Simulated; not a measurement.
The cell is COD entry 2311050, as deposited and not checked against the literature; nothing was relaxed.

BaGe: DFT, PBE, all-electron PAW with datasets made for the crystal, scalar-relativistic.

```yaml
crystal:
  lattice:
    - [2.5285, -5.971, 0.0]
    - [2.5285, 5.971, 0.0]
    - [0.0, 0.0, 4.299]
  atoms:
    - { symbol: Ba, position: [0.86, 0.14, 0.75] }
    - { symbol: Ba, position: [0.14, 0.86, 0.25] }
    - { symbol: Ge, position: [0.564, 0.436, 0.75] }
    - { symbol: Ge, position: [0.436, 0.564, 0.25] }
kpoints:
  mp_grid: { grid: [7, 7, 8] }
  band_path:
    path:
      - [0.0, 0.0, 0.0]
      - [-0.5, 0.5, 0.0]
      - [-0.2948303142, 0.7051696858, 0.0]
      - [0.2948303142, 0.2948303142, 0.0]
      - [0.0, 0.0, 0.0]
      - [0.0, 0.0, 0.5]
      - [0.2948303142, 0.2948303142, 0.5]
      - [-0.2948303142, 0.7051696858, 0.5]
      - [-0.5, 0.5, 0.5]
    npoints: 8
scf:
  occupations: { method: fermi_dirac, width: 0.03 }
hamiltonian:
  xc: pbe
  pseudopotentials: { kind: all_electron, datasets: crystal }
output:
  forces: true
  stress: true
  eigenvalues: true
  efg: { contact_densities: true }
```

Output:

```
hamiltonian.pseudopotentials.datasets: crystal makes datasets for this crystal and solves the spheres of its atoms anew in each pass: cutoff 260.0 eV, the density's 1040.0 eV; for an error of 0.50 meV an atom under PBE, 2.0 meV for the cell; an energy difference from a run of another recipe may be off by several times the error for the cell, under r2SCAN by more, where some 0.1 meV an atom stays at smaller errors; Ge in spheres of 1.318 Å, 14 of its electrons in bands; Ba in spheres of 1.376 Å, 10 of its electrons in bands
Ba: output.efg is read without spin–orbit coupling, which moves field gradients at and beside such atoms by some per cent and up to a factor of two; PAW files take it under magnetization.noncollinear and magnetization.spin_orbit
Engine: dft
Pseudopotentials: kind: all_electron
Pseudopotential: Ba, paw, valence charge 10, recommended cutoff 260 eV (normal), Koelling and Harmon's equation, gaussian nucleus
Pseudopotential: Ge, paw, valence charge 14, recommended cutoff 260 eV (normal), Koelling and Harmon's equation, gaussian nucleus
Functional definition: PBE
  parameter kappa = 0.804
  parameter beta = 0.06672455060314922
  exchange = pbe_x(kappa = kappa, mu = beta*pi^2/3)
  correlation = pbe_c(beta = beta)
Crystal: 4 atoms, lattice volume = 129.810 Å³
Basis set: ecut = 260 eV, 1235 PW (Γ), exchange–correlation on 72×72×48 points (8 copies of the dense FFT grid, shifted against one another)
Bands: 29, of which v1, the nominal top of the filled ones, is band 24 counted from 1 (23 counted from 0)
Symmetry: 8 space group operations
Space group: Cmcm (ITA 63), of the structure as read, at distance tolerance 5.1e-5 Å
k-points: 80 of 392
Non-local potential: Ba, projectors of the file, l = 0: 2, l = 1: 2, l = 2: 2, l = 3: 2
Non-local potential: Ge, projectors of the file, l = 0: 1, l = 1: 1, l = 2: 2
PAW form: soft (Blöchl's): semilocal exchange-correlation on the pseudo side does not see the compensation charge
PAW one-centre angular grid: Ba, 194 points (default); XC on its mesh's 1851 points in the sphere
PAW one-centre angular grid: Ge, 590 points (default); XC on its mesh's 1897 points in the sphere
Initial density: superposition of atomic densities (neutral atoms: chi_scale 0, normalization atom)
Initial wavefunctions: pseudopotential atomic-orbital guess
Functional: x = pbe(κ = 0.804, μ = 0.2195149727645171), c = pbe(β = 0.06672455060314922)
iter 1 solved again at ethr=4.61e-3 eV; its pass at ethr=1.00e-1 eV (dr2=2.21e0 eV) is discarded
SCF iter   1: F=—  HF=-556980.030083 eV  |F-HF|=—  |Δ(HF+E_count)|=         —  Δρ=2.28e-2  dr2=2.08e0  ethr=4.61e-3  ⟨swp⟩=6.0  Hψ=13080  notcnv=0
preconditioner: auto → Resta (q_TF=auto, 2.311 Å⁻¹)  ε∞=3.4  [insulator: Δε(μ)=0.100 eV  Ē_g=10.296 eV  σ=0.030 eV  W_gap=0.56  n_scr=26 (ndim 8)  ℏωp=16.0 eV  f_vac=0.000  D(μ)=0.83/eV (n_scr^D=2)  ε∞_Penn≈3.4]
SCF iter   2: F=—  HF=-556979.676721 eV  |F-HF|=—  |Δ(HF+E_count)|=   3.53e-1  Δρ=1.25e-2  dr2=3.95e-1  ethr=4.32e-3  ⟨swp⟩=3.7  Hψ=5428  notcnv=0  defer=7
preconditioner: auto → Kerker (q_TF=auto, 2.311 Å⁻¹)  [metal: Δε(μ)=0.007 eV  Ē_g=10.250 eV  σ=0.030 eV  W_gap=0.06  n_scr=26 (ndim 8)  ℏωp=16.0 eV  f_vac=0.000  D(μ)=1.24/eV (n_scr^D=2)]
SCF iter   3: F=—  HF=-556979.634309 eV  |F-HF|=—  |Δ(HF+E_count)|=   4.24e-2  Δρ=4.51e-3  dr2=4.04e-2  ethr=8.22e-4  ⟨swp⟩=4.7  Hψ=6725  notcnv=0  defer=19
SCF iter   4: F=—  HF=-556979.637180 eV  |F-HF|=—  |Δ(HF+E_count)|=   2.87e-3  Δρ=2.48e-3  dr2=1.36e-2  ethr=8.42e-5  ⟨swp⟩=3.8  Hψ=5088  notcnv=0  defer=30
SCF iter   5: F=—  HF=-556979.641049 eV  |F-HF|=—  |Δ(HF+E_count)|=   3.87e-3  Δρ=8.60e-4  dr2=1.86e-3  ethr=2.82e-5  ⟨swp⟩=3.4  Hψ=4898  notcnv=0  defer=22
SCF iter   6: F=—  HF=-556979.641476 eV  |F-HF|=—  |Δ(HF+E_count)|=   4.27e-4  Δρ=5.18e-4  dr2=7.16e-4  ethr=3.87e-6  ⟨swp⟩=3.7  Hψ=5895  notcnv=0  defer=16
iter 7 solved again at ethr=9.23e-8 eV; its pass at ethr=1.49e-6 eV (dr2=4.43e-5 eV) is discarded
SCF iter   7: F=—  HF=-556979.641741 eV  |F-HF|=—  |Δ(HF+E_count)|=   2.65e-4  Δρ=1.44e-4  dr2=4.68e-5  ethr=9.23e-8  ⟨swp⟩=3.5  Hψ=10213  notcnv=0  defer=7
SCF iter   8: F=—  HF=-556979.641738 eV  |F-HF|=—  |Δ(HF+E_count)|=   3.67e-6  Δρ=6.44e-5  dr2=1.01e-5  ethr=9.23e-8  ⟨swp⟩=3.1  Hψ=4660  notcnv=0  defer=6
SCF iter   9: F=—  HF=-556979.641737 eV  |F-HF|=—  |Δ(HF+E_count)|=   3.33e-7  Δρ=2.26e-5  dr2=1.21e-6  ethr=2.11e-8  ⟨swp⟩=3.6  Hψ=5110  notcnv=0  defer=6
SCF iter  10: F=—  HF=-556979.641737 eV  |F-HF|=—  |Δ(HF+E_count)|=   2.57e-8  Δρ=1.07e-5  dr2=2.65e-7  ethr=2.52e-9  ⟨swp⟩=3.8  Hψ=5054  notcnv=0  defer=6
SCF iter  11: F=-556979.641737 eV  HF=-556979.641737 eV  |F-HF|=4.07e-9  |Δ(HF+E_count)|=   2.53e-8  Δρ=2.17e-6  dr2=1.39e-8  ethr=5.53e-10  ⟨swp⟩=3.9  Hψ=5376  notcnv=0  defer=5
SCF 1 converged in 11 iterations: F = -556979.641740 eV  dr2 = 1.39e-8
  Residual-converged pass: ⟨swp⟩=4.9  Hψ=8119  notcnv=0  reapply=1  max |occ|·‖R‖ = 6.6e-6 eV (tolerance 6.7e-6 eV)  dr2=1.42e-8  dr2_onsite=7.00e-9  max |Δocc| = 1.0e-8
  greatest PAW one-centre occupation: 0.998 electrons in one spin orbital (limit 2), on the Ge atom at site 2 (counted from 0), in its partial waves of l = 2
NSCF: frozen V_eff on 65 k-points
SCF converged after 11 iterations
Free energy (F): -556979.641740 eV
Harris-Foulkes:  -556979.641740 eV  (|F-HF|=4.07e-9)
Internal energy: -556979.638042 eV  (E = F + TS)
E sigma→0 (E₀):  -556979.639891 eV
Entropy (-TS):   -0.003698 eV (-0.924 meV/atom)
Past the cutoff: the bands carry plane waves up to 1.75 times it, of which those up to 1.5 times it add -0.000357 eV an atom, each by itself; the spheres take 0.000118 eV an atom off the energy for waves past 1.75 times it
By the cutoff:   a pressure is off by up to 0.005 GPa (1.2 times the spheres' own share and the shells' term, over an atom's volume, and 0.004 GPa: a bound that held against runs at twice the plane waves)
Past the cutoffs: a stress includes 0.0012 GPa for waves and charges beyond them, in addition to the slope of what the spheres take
In the spheres:  the bands' charges fall short by 2.9e-7 e at most (sound up to 1e-3)
Fermi energy:    11.378106 eV
--- Per-component energies (eV) ---
  The terms above E_closure are by the made datasets' own strengths, without shells solved beside the bands.
--- Forces (eV/Å), atoms counted from 1 ---
  atom   1  Ba     0.00000000    -0.09127714    -0.00000000
  atom   2  Ba     0.00000000     0.09127714     0.00000000
  atom   3  Ge     0.00000000    -0.12468264    -0.00000000
  atom   4  Ge     0.00000000     0.12468264     0.00000000
  max |Σ_I F_I| component: 2.78e-17 eV/Å
--- Stress (GPa, compression-positive) ---
        0.713098       0.000000       0.000000
        0.000000       1.304246       0.000000
        0.000000       0.000000       0.796453
  P = ⅓ Tr σ = 0.9379 GPa (9.379 kbar)
--- PAW observables at the nuclei: V_zz in 10²¹ V/m², potentials from the cell's mean, atoms counted from 1 ---
  atom   1  Ba V_zz =    +1.483590   η = 0.2463   by run symmetry: allowed
            electrostatic potential = -9623.075017 V   contact ρ = 2065114.851291 e/Å³
  atom   2  Ba V_zz =    +1.483590   η = 0.2463   by run symmetry: allowed
            electrostatic potential = -9623.075017 V   contact ρ = 2065114.851291 e/Å³
  atom   3  Ge V_zz =    -9.997178   η = 0.8510   by run symmetry: allowed
            electrostatic potential = -4323.482619 V   contact ρ = 210330.613140 e/Å³
  atom   4  Ge V_zz =    -9.997178   η = 0.8510   by run symmetry: allowed
            electrostatic potential = -4323.482619 V   contact ρ = 210330.613140 e/Å³
--- Band table (eV; the first three rows and the last of 80) ---
  k-point 0: bands = ["-16.8283", "-16.7128", "-12.7736", "-12.7163", "-12.6870", "-12.6756", "-12.6307", "-12.6175", "-12.6132", "-12.6056", "-12.6055", "-12.5783", "-2.4989", "-2.1098", "-2.0056", "-1.9910", "-1.7469", "-1.7012", "1.5673", "5.4032", "9.6210", "9.8414", "9.8753", "10.7663", "12.4113", "12.7553", "12.8523"]
  k-point 1: bands = ["-16.8204", "-16.7137", "-12.7743", "-12.7086", "-12.6938", "-12.6750", "-12.6352", "-12.6189", "-12.6103", "-12.6050", "-12.6031", "-12.5790", "-2.4663", "-2.0962", "-2.0600", "-1.9858", "-1.7872", "-1.7692", "1.7095", "5.3396", "9.1030", "9.5936", "9.9944", "11.4686", "11.8677", "12.5981", "13.2875"]
  k-point 2: bands = ["-16.7996", "-16.7176", "-12.7728", "-12.7105", "-12.6902", "-12.6728", "-12.6441", "-12.6235", "-12.6059", "-12.6034", "-12.5982", "-12.5810", "-2.3758", "-2.1829", "-2.0608", "-1.9843", "-1.9751", "-1.8358", "2.1076", "5.0071", "8.4775", "9.5490", "10.2733", "10.9878", "11.5960", "12.1112", "13.1390"]
  k-point 79: bands = ["-16.7462", "-16.7462", "-12.7506", "-12.7506", "-12.6620", "-12.6620", "-12.6483", "-12.6483", "-12.6016", "-12.6016", "-12.5884", "-12.5884", "-2.5602", "-2.5602", "-1.9886", "-1.9886", "-1.8116", "-1.8116", "3.6002", "3.6002", "8.7390", "8.7390", "10.1786", "10.1786", "12.1074", "12.1074", "13.2485"]
```

Run time: the run behind this (4 atoms in its input) took 67 s of wall time on one thread (processor not recorded). The program was a development build.
